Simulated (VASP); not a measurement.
Input of a VASP 6.6.1 run:

INCAR

```
PREC = Accurate ; ENCUT = 520
EDIFF = 1E-6 ; ISMEAR = 0
SIGMA = 0.05 ; LREAL = F
LASPH = T ; NELM = 100
ALGO = Fast ; ISIF = 2
LWAVE = F ; LCHARG = F
GGA = CA ; NBANDS = 28
```

File KPOINTS:

```
regular mesh
0
Gamma
  6 6 4
```

POSCAR

```
TlF
1.0
    3.7828300000      0.0000000000      0.0000000000
    0.0000000000      3.7828300000      0.0000000000
    0.0000000000      0.0000000000      6.1231200000
Tl F
2 2
Direct
    0.5000000000      0.0000000000      0.2539000000
    0.0000000000      0.5000000000      0.7461000000
    0.5490679016      0.0490679016      0.8574000000
    0.0490679016      0.5490679016      0.1426000000
```

Potentials or basis: VASP PAW LDA potentials, release 64 (Tl_d, F).

Launch:

```bash
$ cat potpaw_LDA.64/Tl_d/POTCAR potpaw_LDA.64/F/POTCAR > POTCAR
$ mpirun -np 1 vasp_std > vasp.out
```

Question: What does it give for the pressure?

Answer: -3.4 GPa.

Question: What does it give for the band gap on the k mesh?

Answer: 2.97 eV, indirect (least direct gap 3.15 eV).

Forces in eV/Å, atoms in the order of the input:
```
Tl   0.039  0.039 -0.234
Tl   0.039  0.039  0.234
F   -0.039 -0.039  0.054
F   -0.039 -0.039 -0.054
```

Caveat: spin-orbit coupling is left out, which as a rule narrows the gap of such compounds by several tenths of an eV. A k mesh can miss the band edges.

The LDA single point behind this (4 atoms in its input) took 44 s on one MPI rank of Intel Xeon 6975P-C (Granite Rapids). The host was shared, so the time is rough.
